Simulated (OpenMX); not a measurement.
The system is MoPt.

```
Pt Mo
1.0
     2.82147    0.00000    0.00000
    -1.41074    2.44347    0.00000
     0.00000    0.00000    4.52709
Pt Mo
1 1
Direct
  0.33333 0.66667 0.50000
  0.66667 0.33333 0.00000
```

The cell comes from a database or a generator and needn't be the stable form of this composition.

```yaml
Program: OpenMX 3.8.5
Task: single point
Functional: PBE
Potentials_or_basis: OpenMX 2013 PBE set, Pt7.0-s3p2d2f1, Mo7.0-s3p2d2, grid cutoff 400 Ry
k_mesh: 11 × 11 × 7
Occupations: fermi-dirac, width 0.05 eV
Spin: no spin polarisation
```

On this cell: pressure 1.5 GPa; largest force 0.015 eV/Å; band gap on the k mesh none (metal or under the smearing width).

The same run follows on a disturbed copy (atoms moved at random, drawn with an rms of 0.05 Å):

```
CELL_PARAMETERS angstrom
2.82147 0.00000 0.00000
-1.41074 2.44347 0.00000
0.00000 0.00000 4.52709
ATOMIC_POSITIONS crystal
Pt 0.34047 0.67030 0.50350
Mo 0.67742 0.33100 0.01314
```

Task: What does the disturbed cell give?

Result: The energy (extrapolated to zero smearing) moves by +6.1 meV/atom; pressure 1.8 GPa; largest force 0.514 eV/Å; band gap on the k mesh none (metal or under the smearing width).

Forces in eV/Å, atoms in the order of the input:
```
Pt   0.104 -0.080  0.495
Mo  -0.089  0.088 -0.498
```

Caveats: the basis of atomic orbitals isn't converged, which shifts pressures, moduli and gaps.

Timing: of two timed runs behind this (PBE single point; inputs of 2 atoms), the shorter took 2.6 min of wall time and the longer 2.7 min, on one thread of Arm Neoverse V1. Launch command: `openmx MoPt.dat -nt 1 > MoPt.std`. The hosts were shared, so the times are rough.
